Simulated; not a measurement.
# Be on a Li site in LiNbO$_{3}$

The calculation used DFT PBE, scalar-relativistic, plane waves, PAW. Settings: 420 eV cutoff, 2×2×2 k-mesh, shifted by half a step, Gaussian smearing of 0.01 eV, collinear spin.

Host crystal, relaxed:

```
CELL_PARAMETERS angstrom
2.61150 1.50775 4.59828
-2.61150 1.50775 4.59828
0.00000 -3.01550 4.59828
ATOMIC_POSITIONS crystal
Li 0.25000 0.25000 0.25000
Li 0.75000 0.75000 0.75000
Nb 0.50000 0.50000 0.50000
Nb 0.00000 0.00000 0.00000
O 0.13037 0.36963 0.75000
O 0.36963 0.75000 0.13037
O 0.86963 0.63037 0.25000
O 0.25000 0.86963 0.63037
O 0.63037 0.25000 0.86963
O 0.75000 0.13037 0.36963
```

Supercell of 40 atoms, rows in host cell vectors: -1 1 1; 1 -1 1; 1 1 -1. Atoms relax at the host's cell, keeping the symmetry that the supercell leaves at the site. The cell is small, so energies carry finite-size errors of tenths of an eV. The host's Kohn–Sham gap is 2.50 eV. Atoms are taken from and returned to the elements' standard states.

Defect: Be on a Li site at (0.250, 0.250, 0.250) of the host cell.

(1) What is the formation energy of the neutral defect?

(2) Does the neutral defect carry a moment, and how do its surroundings relax?

## Answers

(1) 0.93 eV.

(2) It changes the cell's moment by 1.00 μB. The nearest neighbours before are 3 O at 1.99 Å; after relaxation the atoms near the site are 3 O at 1.63 Å; the largest move is 0.36 Å.

Timing: 6 of the runs behind this took 3.3 s to 7.4 min of wall time each (median 5.6 s), on 1 to 4 threads of Arm Neoverse V1 (where recorded). Among them: PBE single point, 6.5 s on 4 threads; PBE relaxation, 7.4 min on 4 threads. The times give a sense of scale, and aren't a controlled comparison. Some machines were shared, so the times are rough. The program was a development build.
